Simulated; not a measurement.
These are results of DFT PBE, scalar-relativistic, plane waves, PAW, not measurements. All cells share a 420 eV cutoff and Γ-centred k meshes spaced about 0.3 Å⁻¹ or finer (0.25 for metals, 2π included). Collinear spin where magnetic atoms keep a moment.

Temperature and zero-point effects are left out.

Two forms of Cr2CoO4 were relaxed alike.

A. (opposed moments up to 2.1 μB)

Space group P-42m (No. 111). a = 4.554 Å, b = 4.554 Å, c = 4.136 Å, α = 90.00°, β = 90.00°, γ = 90.00°
```tsv
atom	site	symmetry	x	y	z
Cr	2f	222.	0.0000	0.5000	0.5000
Co	1a	-42m	0.0000	0.0000	0.0000
O	4n	..m	0.7585	0.7585	0.2762
```

B. (opposed, unequal moments up to 2.5 μB)

Space group Cmmm (No. 65). a = 5.325 Å, b = 6.092 Å, c = 5.408 Å, α = 90.00°, β = 90.00°, γ = 90.00°
```
atom  site  symmetry       x       y       z
  Cr    2b       mmm  0.5000  0.0000  0.0000
  Cr    2c       mmm  0.5000  0.0000  0.5000
  Co    2d       mmm  0.0000  0.0000  0.5000
   O    8o       .m. 0.7486  0.0000  0.2593
```

Question: Which is lower in energy, and by how much?

Answer: A is lower, by 255 meV/atom. A has space group P-42m (No. 111), 12.3 Å³/atom and no gap on its mesh; B has space group Cmmm (No. 65), 12.5 Å³/atom and no gap. In A, Cr is surrounded by 4 O at 1.86 Å; Co has 4 O at 1.93 Å; O has 2 Cr at 1.86 Å and 1 Co at 1.93 Å. In B, Cr on its first site has 4 O at 1.93 Å; Co is surrounded by 4 O at 1.87 Å and 2 Cr at 2.66 Å; around O lie 2 Cr at 1.86–1.93 Å and 1 Co at 1.87 Å; 1 more site not described. Both come from trial cells of a structure search. A cell as deposited in COD, relaxed alike to spinel type, Fd-3m, lies 251 meV/atom below the lower of the two.

No Hubbard U is applied to the open shell of Co and Cr. The magnetic state reached may not be the lowest. In such compounds a missing gap is often an artefact of a semilocal functional without U, since the open shell pins the Fermi level. Cells relaxed within their symmetry can be saddle points. Some candidate types were left out of the draw beforehand, so a known form may be missing.

Cost: 3 of the runs behind this (PBE cell relaxation; inputs of 7 to 14 atoms) needed 9.5 to 13 min of wall time each, on one thread of Arm Neoverse V1. Launch command: `dft run input.yaml --threads 1 --pin off --max-ram 2560MiB --backend cpu --events-out ev --progress --plain --runs-dir out`. The hosts were shared, so the times are rough. The program was a development build.
